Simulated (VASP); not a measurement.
Crystal: TiZnO3.

```
CELL_PARAMETERS angstrom
2.56460 1.48067 4.69462
-2.56460 1.48067 4.69462
0.00000 -2.96135 4.69462
ATOMIC_POSITIONS crystal
Ti 0.14560 0.14560 0.14560
Ti 0.85440 0.85440 0.85440
Zn 0.36068 0.36068 0.36068
Zn 0.63932 0.63932 0.63932
O 0.43677 0.77646 0.05050
O 0.05050 0.43677 0.77646
O 0.77646 0.05050 0.43677
O 0.56323 0.22354 0.94950
O 0.22354 0.94950 0.56323
O 0.94950 0.56323 0.22354
```

The cell is a database's computed one.

- Program: VASP 6.6.1
- Task: relaxation of cell and atoms
- Functional: PBEsol
- Potentials or basis: VASP PAW PBE potentials, release 64 (Ti_sv, Zn, O)
- Cutoff: 600 eV
- k mesh: 6 × 6 × 6
- Occupations: gaussian, width 0.03 eV
- Spin: no spin polarisation

At the start: pressure -7.5 GPa; volume 10.70 Å³/atom.

Q: How do energy, volume and symmetry change on relaxing?

A: Over 10 steps the energy falls by 10.7 meV/atom and the volume is 10.25 Å³/atom (-4.2 %); space group R-3 (No. 148, to 0.05 Å).

Step by step:
```
step  energy change (eV)  largest force (eV/Å)  pressure (GPa)  volume (Å³)
   1              0.0000                0.0976           -7.53       106.96
   2              0.0067                0.6753            8.60        99.37
   3             -0.0952                0.2667           -0.21       103.12
   4             -0.1065                0.0217            0.02       102.52
   5             -0.1065                0.0218            0.00       102.52
   6             -0.1071                0.0078           -0.06       102.49
   7             -0.1072                0.0120            0.03       102.48
   8             -0.1072                0.0124            0.01       102.48
   9             -0.1072                0.0127            0.02       102.48
  10             -0.1072                0.0087           -0.08       102.50
```

Final structure:
```
CELL_PARAMETERS angstrom
2.53324 1.46257 4.61077
-2.53324 1.46257 4.61077
0.00000 -2.92513 4.61077
ATOMIC_POSITIONS crystal
Ti 0.14614 0.14614 0.14614
Ti 0.85386 0.85386 0.85386
Zn 0.36053 0.36053 0.36053
Zn 0.63947 0.63947 0.63947
O 0.43777 0.77455 0.05027
O 0.05027 0.43777 0.77455
O 0.77455 0.05027 0.43777
O 0.56224 0.22545 0.94973
O 0.22545 0.94973 0.56223
O 0.94973 0.56223 0.22545
```

Caveat: the PAW data sets were made with another functional, which shifts forces and pressure a little.

The PBEsol cell relaxation behind this (10 atoms in its input) took 7.6 min of wall time on 4 MPI ranks of Intel Xeon Platinum 8488C (Sapphire Rapids). Launch command: `mpirun -np 4 vasp_std > vasp.out`. The host was shared with other jobs.
